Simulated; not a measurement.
Crystal: P2W.

```
W P
1.0
     4.25000   -1.58400    0.00000
     4.25000    1.58400    0.00000
    -3.66134    0.00000    6.50659
W P
2 4
Direct
  0.15820 0.15820 0.70650
  0.84180 0.84180 0.29350
  0.40120 0.40120 0.60320
  0.59880 0.59880 0.39680
  0.86200 0.86200 0.97590
  0.13800 0.13800 0.02410
```

Base run:

- Program: an electronic-structure code
- Functional: LDA
- Potentials or basis: built-in PAW
- Cutoff: 420 eV (not typed: the program's choice for these potentials)
- k mesh: 9 × 9 × 4
- Occupations: fermi-dirac, width 0.05 eV
- Spin: no spin polarisation

Its results: band gap on the k mesh none (metal or under the smearing width); pressure -5.6 GPa; largest force 0.179 eV/Å.

**Question.** The run is repeated on the same cell with these changes: functional from LDA to r2SCAN; cutoff from 420 eV (not typed: the program's choice for these potentials) to 500 eV (not typed: the program's choice for these potentials). What comes out?

**Answer.** Band gap on the k mesh none (metal or under the smearing width); pressure 1.0 GPa; largest force 0.272 eV/Å.

Caveats: spin-orbit coupling is left out, which moves the levels of the heavy elements; the PAW data sets come from PBE, with cores solved anew for the run's functional, which leaves a small shift of forces and pressure.

Wall times with 6 atoms in the input: LDA band structure, 12 s; r2SCAN band structure, 21 s. They ran on 2 threads of Arm Neoverse V2. Launch command: `dft run input.yaml --threads 2 --pin off --max-ram 5632MiB --backend cpu --events-out ev --progress --plain --runs-dir out`. The times give a sense of scale, and aren't a controlled comparison. The hosts were shared, so the times are rough. The program was a development build.
